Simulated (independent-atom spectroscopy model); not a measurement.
X-ray fluorescence of Ca₄Sb₂O

Material: Ca₄Sb₂O, density 3.901 g/cm³ (from a cell in the Crystallography Open Database). Simulated primary fluorescence of a thick homogeneous sample (Sherman equation, xraylib cascade cross sections); no secondary enhancement or detector response. Only a fixed set of main lines is modelled (Kα, Kβ; from Sc Lℓ, Lη, Lα, Lβ1-4,6,15, Lγ1-3; from Gd Mα and Mβ, which are rough), and Siegbahn partners within 80 eV are merged at their weighted mean. Lines under 1 keV or 0.3 % are left out.

Conditions: 15 keV photons, incidence 60°, take-off 40° from the surface.

| energy (keV) | assignment | relative intensity | depth (μm) |
| --- | --- | --- | --- |
| 3.188 | Sb Lℓ | 1.4 | 3.7 |
| 3.437 | Sb Lη | 0.68 | 4.4 |
| 3.604 | Sb Lα1,2 | 50.8 | 4.9 |
| 3.690 | Ca Kα1,2 | 100.0 | 5.2 |
| 3.844 | Sb Lβ1 | 30.9 | 5.7 |
| 3.915 | Sb Lβ3,4 | 20.8 | 6.0 |
| 3.980 | Sb Lβ6 | 0.50 | 6.2 |
| 4.013 | Ca Kβ1,3 | 15.2 | 6.3 |
| 4.101 | Sb Lβ2,15 | 3.7 | 2.8 |
| 4.349 | Sb Lγ1 | 1.4 | 2.0 |
| 4.600 | Sb Lγ2,3 | 1.4 | 1.9 |

The depth is the 1/e sampling depth of each line in this geometry.

Question: How do the shares of the listed intensity compare with the atomic fractions?

Answer: Ca: 50.8 % of the intensity, 57.1 % of the atoms; Sb: 49.2 % of the intensity, 28.6 % of the atoms. Excitation, fluorescence yield and absorption in the matrix differ from line to line. No peak is listed for O (not excited, outside the range or under the cut).
